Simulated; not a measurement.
Stress against strain in NaCl

```xyz
2
Lattice="2.8600 0.0000 0.0000 0.0000 2.8600 0.0000 0.0000 0.0000 2.8600" Properties=species:S:1:pos:R:3 pbc="T T T"
Na    0.0000    0.0000    0.0000
Cl    1.4300    1.4300    1.4300
```

Atoms are numbered in the order listed.

The geometry is COD entry 2104025, unchecked; take it as a test cell.

Theory: DFT, PBEsol, all-electron LAPW, scalar-relativistic.

The runs use a Γ-centred 9×9×9 k mesh, Fermi–Dirac smearing of 0.03 eV, basis error target 0.5 meV/atom, no spin polarisation.

The strain is applied along the Cartesian axes of the cell as listed (the other components stay zero). Fractional coordinates are held (clamped ions).

σ is the change of stress from the unstrained cell, whose pressure is 59.4 GPa (positive in compression); in σ tension is positive, so slopes are stress–strain coefficients at that pressure.

Only quantities that a quadratic follows smoothly over the whole series are listed; rougher ones are left out.

```
εxx = εyy  σzz (GPa)  σxx (GPa)
  -0.0200      -6.85     -12.39
   0.0000       0.00       0.00
   0.0100       3.03       5.50
   0.0200       5.82      10.58
```

Question: Fit the series and read off the stiffness at zero strain.

Answer: Least-squares fits y = p0 + p1 x + p2 x² to the rows give σzz (GPa): p1 = 317, p2 = -1300; σxx (GPa): p1 = 574, p2 = -2200. So 2 C12 = 317 GPa and C11 + C12 = 574 GPa.

Question: One run, at εxx = εyy = -0.0100, is withheld. Predict its row.

Answer: The fits give -3.30, -5.97; the run gave -3.29, -5.95.

Cost: 5 timed runs behind this (inputs of 2 atoms) needed 6.7 to 8.2 s of wall time each (median 8.2 s), on one thread of Arm Neoverse V2 or Intel Xeon Platinum 8488C (Sapphire Rapids). Launch command: `dft run input.yaml --threads 1 --pin off --max-ram 3072MiB --backend cpu --events-out ev --progress --plain --runs-dir out`. The hosts were shared with other jobs. The program was a development build.
